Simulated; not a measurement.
# SnSeS: the cost of one run

Method: DFT PBE+D3(BJ), scalar-relativistic, plane waves, PAW.

17 further runs of the same task are left out: 17 set aside as unsound or not needed.

### 1 The structure to begin with

The structure is trigonal, space group P3m1 (No. 156). Conventional cell: a = 3.558 Å, b = 3.558 Å, c = 32.146 Å, α = 90.00°, β = 90.00°, γ = 120.00°. Se (site symmetry 3m) has 3 Sn at 2.66 Å as nearest neighbours. Sn (site symmetry 3m) is surrounded by 3 S at 2.56 Å and 3 Se at 2.66 Å. S (site symmetry 3m) has 3 Sn at 2.56 Å as nearest neighbours.

Structure file:

```
CELL_PARAMETERS angstrom
3.55800 0.00000 0.00000
-1.77900 3.08132 0.00000
0.00000 0.00000 32.14578
ATOMIC_POSITIONS crystal
Se 0.00000 0.00000 0.44990
Sn 0.33333 0.66667 0.50249
S 0.66667 0.33333 0.54997
```

This is the geometry of the first run shown, built on a cell relaxed beforehand with the same method.

### 2 Plan of the line

Atoms count from 1 in the order of the input.

The lattice constant and the thickness of a sheet are varied, nothing relaxed.

- lattice constant a of the sheet (both vectors scaled alike): 7 values from 3.558 to 3.932 Å
- thickness: height of S3 above Se1, all heights scaled alike: 7 values from 2.883 to 3.284 Å

Nothing else is relaxed. Points are written as (first, second).

### 3 The run at (3.558 Å, 3.217 Å)

Along c the cell is not periodic, so the sheet has no images above or below.

Input file input.yaml:

```yaml
crystal:
  lattice:
    - [3.558, 0.0, 0.0]
    - [-1.779, 3.0813183867, 0.0]
    - [0.0, 0.0, 32.1457782721]
  atoms:
    - { symbol: Se, position: [0.0, 0.0, 0.4498985824] }
    - { symbol: Sn, position: [0.3333333333, 0.6666666667, 0.5024903733] }
    - { symbol: S, position: [0.6666666667, 0.3333333333, 0.5499739321] }
  periodic: [true, true, false]
basis:
  ecutwfc: 420
kpoints:
  mp_grid: { grid: [9, 9, 1] }
hamiltonian:
  xc: pbe
  dispersion: d3bj
scf:
  occupations: { method: gaussian, width: 0.02 }
output:
  forces: true
  stress: true
  eigenvalues: true
```

The run is started by

```sh
dft run input.yaml --threads 1 --pin off --max-ram 3072MiB --backend cpu --events-out ev --progress --plain --runs-dir out
```

**Question.** How long does this run take on 1 thread of Arm Neoverse V2, shared host, and how much memory does it need?

About 12 s, with a peak of 0.47 GiB.
